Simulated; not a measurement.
**ScGa3 (Pm-3m): equation of state**

An exercise on one series of results from a longer session: the logs are not shown, and one member is left open.

Computed with an electronic-structure code (DFT r²SCAN, scalar-relativistic, plane waves, PAW, unless a step's input says otherwise).

## The structure to begin with

The structure is cubic, space group Pm-3m (No. 221). The conventional cell has a = 4.075 Å, b = 4.075 Å, c = 4.075 Å, α = 90.00°, β = 90.00°, γ = 90.00°. Sc (site symmetry m-3m) has 12 Ga at 2.88 Å as nearest neighbours. Around Ga (site symmetry 4/mmm) lie 4 Sc at 2.88 Å and 8 Ga at 2.88 Å.

Coordinates:

```cif
data_structure
_symmetry_space_group_name_H-M 'Pm-3m'
_symmetry_Int_Tables_number 221
_cell_length_a 4.0749
_cell_length_b 4.0749
_cell_length_c 4.0749
_cell_angle_alpha 90.000
_cell_angle_beta 90.000
_cell_angle_gamma 90.000
_cell_volume 67.66
loop_
_atom_site_label
_atom_site_type_symbol
_atom_site_symmetry_multiplicity
_atom_site_Wyckoff_symbol
_atom_site_fract_x
_atom_site_fract_y
_atom_site_fract_z
_atom_site_occupancy
Sc1 Sc 1 a 0.00000 0.00000 0.00000 1
Ga1 Ga 3 c 0.00000 0.50000 0.50000 1
```

This cell comes from an earlier session at r²SCAN: 16.916 Å³/atom at 0.00 GPa, on a 10×10×10 mesh.

Volume factors to run: 0.980, 1.020, 0.960, 1.040.

The first run:

Input file input.yaml:

```yaml
crystal:
  lattice:
    - [4.0475751555, 0.0, 0.0]
    - [0.0, 4.0475751555, 0.0]
    - [0.0, 0.0, 4.0475751555]
  atoms:
    - { symbol: Sc, position: [0.0, 0.0, 0.0] }
    - { symbol: Ga, position: [0.0, 0.5, 0.5] }
    - { symbol: Ga, position: [0.5, 0.0, 0.5] }
    - { symbol: Ga, position: [0.5, 0.5, 0.0] }
basis:
  ecutwfc: 500
  ecutrho_ratio: 4
kpoints:
  mp_grid: { grid: [10, 10, 10] }
hamiltonian:
  xc: r2scan
scf:
  occupations: { method: gaussian, width: 0.05 }
output:
  forces: true
  stress: true
  eigenvalues: true
```

Launch:

```console
> dft run input.yaml --threads 2 --pin off --max-ram 5120MiB --backend cpu --events-out ev --progress --plain --runs-dir out
```

Steps of the session up to this table: Volume × 0.980; Volume × 1.020; At 0.960 of the relaxed volume; Volume × 1.040.

One table of the session follows, with a row left open; its other results are not shown here.

It belongs to the step «The fit». 

```
volume (Å³/atom)  energy (meV/atom)  pressure (GPa)
          16.239               7.85            3.81
          16.578                  ?               ?
          16.916               0.00            0.00
          17.254               1.73           -1.63
          17.593               6.77           -3.09
```

**Question.** Estimate the row for volume (Å³/atom) = 16.578.

Worked estimate for «energy (meV/atom)». A straight line through the neighbours (16.239, 7.85) and (16.916, 0.00) gives 7.85 + (0.00 − 7.85) × (16.578 − 16.239) / (16.916 − 16.239) = 3.92; a parabola fitted to 3 rows on both sides gives 2.03.

The run gave: energy (meV/atom): 1.92; pressure (GPa): 1.81. In «energy (meV/atom)» the line misses by +2.00 and the parabola by +0.11.

Cost: 5 of the runs behind this (r2SCAN single point; inputs of 4 atoms) took 7.2 to 34 s of wall time each (median 9.2 s), on 2 threads of Arm Neoverse V1. The hosts were shared with other jobs. The program was a development build.
